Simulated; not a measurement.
## Calculated quadrupolar parameters for K2SnBr6

The cell is a Materials Project structure (computed, not necessarily an observed phase).

Space group P4/mnc (No. 128); a = 7.3512, c = 11.1065 Å.

```
site  Wyckoff  site symmetry       x       y       z
   K       4d           2.22  0.0000  0.5000  0.7500
  Sn       2a          4/m..  0.0000  0.0000  0.0000
 Br7       4e            4..  0.0000  0.0000  0.2378
Br11       8h            m..  0.1925  0.7002  0.0000
```

One atom of each set is listed.

The numbers come from a DFT calculation (PBE, plane waves and PAW, scalar-relativistic, 420 eV cutoff, Γ-centred 4×4×3 k-points, Fermi–Dirac smearing 0.02 eV).

V_zz is the principal component of the electric field gradient with the largest magnitude, η = (V_xx − V_yy)/V_zz and C_Q = eQV_zz/h.

³⁹K: I = 3/2, Q = 60.30 mb; ⁸¹Br: I = 3/2, Q = 257.9 mb. Quadrupole moments are those of Pyykkö's year-2017 table.

| site | atoms | first shell | V_zz (10²¹ V/m²) | η | C_Q (MHz) |
| --- | --- | --- | --- | --- | --- |
| K | 4 | 12 Br at 3.45–4.20 Å | 1.02 | 0.44 | 1.48 |
| Sn | 2 | 6 Br at 2.62–2.64 Å | 1.84 | 0.00 | – |
| Br7 | 4 | 1 Sn at 2.64 Å | 34.0 | 0.00 | 212 |
| Br11 | 8 | 1 Sn at 2.62 Å | 37.4 | 0.09 | 233 |

An axis of threefold or higher order runs through Sn and Br7, so V_zz lies along it and η is zero. At Br11 V_zz points along its bond to Sn (within 1°).

Sn has no stable isotope with a ground-state quadrupole moment in the table, so no C_Q is given.

Without spin–orbit coupling (the program notes it for Sn) the gradients can shift by some per cent, and by up to a factor of two, as the program warns.

The run took 59 s of wall time (59 s of CPU time) and 1.1 GiB at its peak, on 1 thread of Intel Xeon Platinum 8488C (Sapphire Rapids) (x86_64; 90 cores open to the job, memory cap 2.5 GiB, no GPU), a shared host with a load of 0.6 a core.
